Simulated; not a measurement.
Runs of the program on LuAs. Symmetry: Fm-3m, No. 225, cubic system. Conventional cell: a = 5.676 Å, b = 5.676 Å, c = 5.676 Å, α = 90.00°, β = 90.00°, γ = 90.00°. Around Lu (site symmetry m-3m) lie 6 As at 2.84 Å. Around As (site symmetry m-3m) lie 6 Lu at 2.84 Å. The cell is a database's computed one.

```csv
task,level,spin,cell,points for each segment of the path,gap on the mesh (eV),pressure (GPa),relaxed volume (Å³/atom)
relaxation of cell and atoms,PBEsol,off,relaxed,-,none,0.0,22.08
band structure,PBEsol,off,as given,14,none,-2.8,-
relaxation of cell and atoms,PBEsol+D4,off,relaxed,-,none,0.0,(a)
relaxation of cell and atoms,PBEsol+D3(BJ)-ATM,off,relaxed,-,none,0.0,21.38
relaxation of cell and atoms,PBEsol+D3(BJ),off,relaxed,-,none,0.0,(b)
band structure,PBEsol,"SOC, no magnetisation",as given,14,none,-3.1,-
```

Alike in all rows: potentials or basis built-in PAW; k mesh 8 × 8 × 8; cutoff (eV) 420; smearing fermi-dirac 0.05 eV.

Problem. Estimate the missing entries.

Solution. (a) 21.72; (b) 21.25.

Caveats: the PAW data sets come from PBE, with cores solved anew for the run's functional, which leaves a small shift of forces and pressure; the plane-wave basis is chosen anew once the cell has moved, so the energies of steps on either side of that aren't comparable (some runs); pairwise dispersion overbinds metals, which lowers pressure and volume (some runs); spin-orbit coupling is left out, which moves the levels of the heavy elements (some runs).

A k mesh can miss the band edges, and rows without SOC leave out spin-orbit coupling on As, Lu.

A gap of «none» marks a metal or a gap under the smearing width.

Run times: 6 timed runs behind this (inputs of 2 atoms) needed 4.2 to 30 s of wall time each (median 7.1 s), on 2 threads of Arm Neoverse V2. For example: PBEsol band structure, 4.2 s; PBEsol cell relaxation, 6.5 s; PBEsol+D4 cell relaxation, 7 s; PBEsol+D3(BJ) cell relaxation, 7.7 s; PBEsol band structure with spin-orbit coupling, 30 s. This isn't a like-for-like benchmark. The hosts were shared, so the times are rough. The program was a development build.
